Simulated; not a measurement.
Ga vacancy in AlGaN2

Theory: DFT PBE, scalar-relativistic, plane waves, PAW. Run with 420 eV cutoff, 2×2×2 k-mesh, shifted by half a step, Gaussian smearing of 0.01 eV, collinear spin.

Host crystal, relaxed:

```xyz
4
Lattice="3.1683 0.0000 0.0000 0.0000 3.1683 0.0000 0.0000 0.0000 4.4631" Properties=species:S:1:pos:R:3 pbc="T T T"
Al    1.5841    1.5841    2.2316
Ga    0.0000    0.0000    0.0000
N     1.5841    0.0000    3.2950
N     0.0000    1.5841    1.1681
```

Supercell of 32 atoms, rows in host cell vectors: 2 0 -1; -2 0 -1; 0 2 1. Atoms relax at the host's cell, keeping the symmetry that the supercell leaves at the site. The cell is small, so energies carry finite-size errors of tenths of an eV. The host's Kohn–Sham gap is 2.65 eV. Atoms are taken from and returned to the elements' standard states. Charged cells are corrected for image charges with the computed static dielectric tensor (mean 9.6) and aligned with the host's potential at far atoms (alignment terms reach 2.39 eV; the program doubts the alignment in some charges, where it is up to 2.39 eV). No band-filling term is added, and the Fermi level counts from the host's valence band top.

Starting moments were lost in some runs.

Defect: Ga vacancy set at (0.000, 0.000, 0.000) of the host cell. Before relaxation its nearest neighbours are 4 N at 1.97 Å.

| charge | E_f at the valence band top (eV) | over the neutral state (eV) | moment (μB) | largest move (Å) | atoms near the site |
| --- | --- | --- | --- | --- | --- |
| +1 | 7.25 | 0.19 | 4.00 | 0.24 | 4 N at 2.21 Å |
| 0 | 7.06 | 0.00 | 3.00 | 0.18 | 4 N at 2.15 Å |
| -1 | 8.03 | 0.96 | 2.00 | 0.17 | 4 N at 2.13 Å |
| -2 | 9.79 | 2.73 | 1.00 | 0.16 | 4 N at 2.13 Å |
| -3 | 12.19 | 5.13 | 0.00 | 0.15 | 4 N at 2.12 Å |

Among the charges computed the stable one is 0 at the valence band top, changing to -1 at 0.96 eV, changing to -2 at 1.76 eV, changing to -3 at 2.41 eV. In charge +1 the extra carrier would gain by moving to a band edge of the host, so it isn't bound in the gap. In charge -1, -2 the cell has partly filled bands: a level of the defect may be part filled, the carrier may sit in the host's bands, or levels may cross between the k points, so transitions that involve it are doubtful.

Time and hardware: 9 of the runs behind this took 1.9 to 40 s of wall time each (median 32 s), on 1 to 4 threads of Arm Neoverse N1 or Intel Xeon Platinum 8581C (Emerald Rapids), where recorded. Among them: PBE single point (32 atoms), 12 s on 4 threads; PBE relaxation (5 runs, 31 atoms), 32 to 40 s each on 4 threads. Launch command of the longest: `dft run input.yaml --threads 4 --pin off --max-ram 6144MiB --backend cpu --events-out ev --progress --plain --runs-dir out`. The times give a sense of scale, and aren't a controlled comparison. Some machines were shared with other jobs. The program was a development build.
